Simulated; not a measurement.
The following input was run with an electronic-structure code.

```yaml
crystal:
  lattice:
    - [3.8482477134, 0.0, 0.0]
    - [0.0, 1.9163222981, 5.0939373803]
    - [0.0, -1.9163222981, 5.0939373803]
  atoms:
    - { symbol: Zr, position: [0.0, 0.1449504669, 0.1449504669] }
    - { symbol: Zr, position: [0.5, 0.8546783587, 0.8546783587] }
    - { symbol: Al, position: [0.0, 0.4221368761, 0.4221368761] }
    - { symbol: Si, position: [0.5, 0.5782332983, 0.5782332983] }
basis:
  ecutwfc: 500
kpoints:
  mp_grid: { grid: [12, 12, 12] }
  band_path:
    path:
      - [[0.0, 0.0, 0.0], [0.0, -0.5, -0.5], [0.0, -0.28538098, -0.71461902]]
      - [[0.0, 0.28538098, -0.28538098], [0.0, 0.0, 0.0], [-0.5, 0.0, 0.0], [-0.5, 0.28538098, -0.28538098]]
      - [[-0.5, -0.28538098, -0.71461902], [-0.5, -0.5, -0.5], [0.0, -0.5, -0.5]]
      - [[0.0, 0.0, 0.0], [0.0, 0.0, -0.5], [-0.5, 0.0, -0.5], [-0.5, 0.0, 0.0], [-0.5, -0.5, -0.5]]
    npoints: 14
hamiltonian:
  xc: r2scan
scf:
  occupations: { method: gaussian, width: 0.1 }
  n_extra_bands: 10
output:
  forces: true
  stress: true
  eigenvalues: true
  populations: true
  dos: { projected: true, de: 0.02, nscf_kmesh: { grid: [18, 18, 18] } }
  bader: true
  write_density: true
  write_potential: true
  elf: true
  volumetric_format: npy
```

Run as
```bash
dft run input.yaml --threads 1 --pin off --max-ram 2560MiB --backend cpu --events-out ev --progress --plain --runs-dir out
```

The calculation used DFT r2SCAN, scalar-relativistic, plane waves, PAW.

Abridged output:

```
scf.n_extra_bands = 10 over 16 filled bands (N_el = 31.0): the run solves 26 bands
Pseudopotentials: kind: paw
Pseudopotential: Zr, paw, valence charge 12, recommended cutoff 500 eV (meta_gga)
Pseudopotential: Al, paw, valence charge 3, recommended cutoff 500 eV (meta_gga)
Pseudopotential: Si, paw, valence charge 4, recommended cutoff 500 eV (meta_gga)
Functional definition: r2SCAN
Crystal: 4 atoms, lattice volume = 75.130 Å³
Basis set: ecut = 500 eV, 1871 PW (Γ), exchange–correlation on 120×160×160 points (64 copies of the dense FFT grid, shifted against one another)
Bands: 26, of which v1, the nominal top of the filled ones, is band 16 counted from 1 (15 counted from 0)
Symmetry: 4 space group operations
Space group: Amm2 (ITA 38), of the structure as read, at distance tolerance 4.2e-5 Å
k-points: 301 of 1728 (time reversal used)
Initial density: superposition of atomic densities (neutral atoms: chi_scale 0, normalization atom), corrected by the library's trained network
Initial wavefunctions: pseudopotential atomic-orbital guess
Functional: x = r2scan, c = r2scan; τ floored in thin density (d = 2e-4 eV/Å³)
SCF iter   1: F=—  HF=-9572.626352 eV  |F-HF|=—  |Δ(HF+E_count)|=         —  Δρ=5.91e-3  dr2=2.39e-2  dr2_τ=2.75e-2  ethr=1.77e-3  ⟨swp⟩=5.8  Hψ=39280  notcnv=0  defer=20
SCF iter   2: F=—  HF=-9572.686120 eV  |F-HF|=—  |Δ(HF+E_count)|=   5.98e-2  Δρ=3.80e-3  dr2=9.80e-3  dr2_τ=2.82e-4  ethr=7.71e-5  ⟨swp⟩=2.0  Hψ=16990  notcnv=0  defer=1070
SCF iter   3: F=—  HF=-9572.685127 eV  |F-HF|=—  |Δ(HF+E_count)|=   9.93e-4  Δρ=5.27e-4  dr2=2.96e-4  dr2_τ=6.64e-5  ethr=3.16e-5  ⟨swp⟩=2.0  Hψ=10811  notcnv=0  defer=1070
SCF iter   4: F=—  HF=-9572.685238 eV  |F-HF|=—  |Δ(HF+E_count)|=   1.11e-4  Δρ=2.09e-4  dr2=4.94e-5  dr2_τ=2.25e-6  ethr=9.55e-7  ⟨swp⟩=2.9  Hψ=11229  notcnv=0  defer=1070
SCF iter   5: F=—  HF=-9572.685236 eV  |F-HF|=—  |Δ(HF+E_count)|=   1.65e-6  Δρ=5.26e-5  dr2=4.30e-6  dr2_τ=3.44e-7  ethr=1.59e-7  ⟨swp⟩=2.1  Hψ=8994  notcnv=0  defer=1070
SCF iter   6: F=—  HF=-9572.685236 eV  |F-HF|=—  |Δ(HF+E_count)|=   2.96e-7  Δρ=1.72e-5  dr2=3.39e-7  dr2_τ=4.15e-8  ethr=1.39e-8  ⟨swp⟩=2.4  Hψ=9681  notcnv=0  defer=1070
SCF iter   7: F=-9572.685236 eV  HF=-9572.685236 eV  |F-HF|=8.73e-10  |Δ(HF+E_count)|=   3.09e-8  Δρ=5.15e-6  dr2=2.67e-8  dr2_τ=1.28e-9  ethr=3.23e-10  ⟨swp⟩=12.9  Hψ=50007  notcnv=0
SCF 1 converged in 7 iterations: F = -9572.685236 eV  dr2 = 2.67e-8
SCF converged after 7 iterations
Free energy (F): -9572.685236 eV
Harris-Foulkes:  -9572.685236 eV  (|F-HF|=8.73e-10)
Internal energy: -9572.674996 eV  (E = F + TS)
E sigma→0 (E₀):  -9572.680116 eV
Entropy (-TS):   -0.010240 eV (-2.560 meV/atom)
Fermi energy:    11.951551 eV
--- Per-component energies (eV) ---
  E_band       = -211.536560
  E_kinetic    = 729.392482
  E_local      = -1424.697572  (includes V_loc(G=0)·N_el)
  E_nonlocal   = 193.441311
  E_hartree    = 467.536997
  E_xc         = -401.152258
  E_vxc        = -504.818070  (∫ρ·V_xc dr)
  E_paw        = -6934.781221  (= ΣΔE_a)
  E_vpaw       = -167.789943  (= ΣTr[D̂ρ^β])
  E_aug_tail   = 0.000023  (compensation charges beyond the density's cutoff)
  E_vtau       = 27.863926  (kinetic-family band-sum trace: ∫τ·v_τ [+ j·A + Jᵃ·Aᵃ] dr)
  E_ewald      = -2201.948733
  E_core_change = -0.466024  (= ΣΔE_core)
  E_smearing   = -0.010240  (= −TS)
--- Forces (eV/Å), atoms counted from 1 ---
  atom   1  Zr     0.00000000     0.00000000    -0.00001063
  atom   2  Zr     0.00000000     0.00000000     0.00062287
  atom   3  Al     0.00000000     0.00000000    -0.00144112
  atom   4  Si     0.00000000     0.00000000     0.00083441
--- Stress (GPa, compression-positive) ---
       -0.034398       0.000000       0.000000
        0.000000      -0.020275       0.000000
        0.000000       0.000000      -0.038115
  P = ⅓ Tr σ = -0.0309 GPa (-0.309 kbar)
--- Band table (eV; the first three rows and the last of 301) ---
  k-point 0: bands = ["-38.3302", "-38.2126", "-15.7981", "-15.6925", "-15.6870", "-15.5334", "-15.4675", "-15.4624", "1.6329", "6.5420", "9.3174", "10.1463", "10.5144", "10.5574", "11.7449", "13.0553", "13.1606", "13.5650", "14.0022", "14.7646", "15.0904", "16.3736", "16.6437", "17.7755", "18.9724", "19.1310"]
  k-point 1: bands = ["-38.3294", "-38.2127", "-15.7959", "-15.6961", "-15.6894", "-15.5424", "-15.4664", "-15.4640", "1.7121", "6.6001", "9.0611", "10.1001", "10.5275", "10.6352", "12.0132", "12.6290", "12.9688", "13.3518", "14.5238", "14.6200", "15.4173", "16.3423", "16.6544", "17.7548", "18.8322", "19.1726"]
  k-point 2: bands = ["-38.3271", "-38.2128", "-15.7926", "-15.7188", "-15.6808", "-15.5637", "-15.4685", "-15.4659", "1.9374", "6.7555", "8.5591", "10.0821", "10.3869", "10.7300", "12.2307", "12.3983", "12.8622", "12.8899", "14.2222", "15.3558", "15.8261", "16.0402", "17.1920", "17.6511", "18.5323", "19.2790"]
  k-point 300: bands = ["-38.3173", "-38.2148", "-15.8712", "-15.7985", "-15.6583", "-15.5415", "-15.4960", "-15.4558", "3.9091", "5.5876", "7.6926", "8.6497", "10.4375", "11.4325", "11.4782", "11.6079", "13.1843", "13.2418", "13.9766", "14.4735", "15.4358", "15.7194", "18.3640", "19.2190", "19.8009", "20.7839"]
--- Löwdin populations: 4 sites ---
  site symbol q [e]
     0     Zr     11.5624
     1     Zr     11.5995
     2     Al      3.3349
     3     Si      4.3041
  spilling = 0.006424 (of n_electrons = 31.000000)
--- Bader charges: 4 sites ---
  site symbol charge [e]  shift [e]
     0     Zr      1.2959     0.0000
     1     Zr      1.1539     0.0007
     2     Al     -0.1304     0.0015
     3     Si     -2.3194     0.0008
  estimated error of the sums over rays = 6.9e-4 e
```

The calculation finished and met its thresholds.

The r2SCAN single point behind this (4 atoms in its input) took 7 min (wall time) on one thread (processor not recorded). The program was a development build.
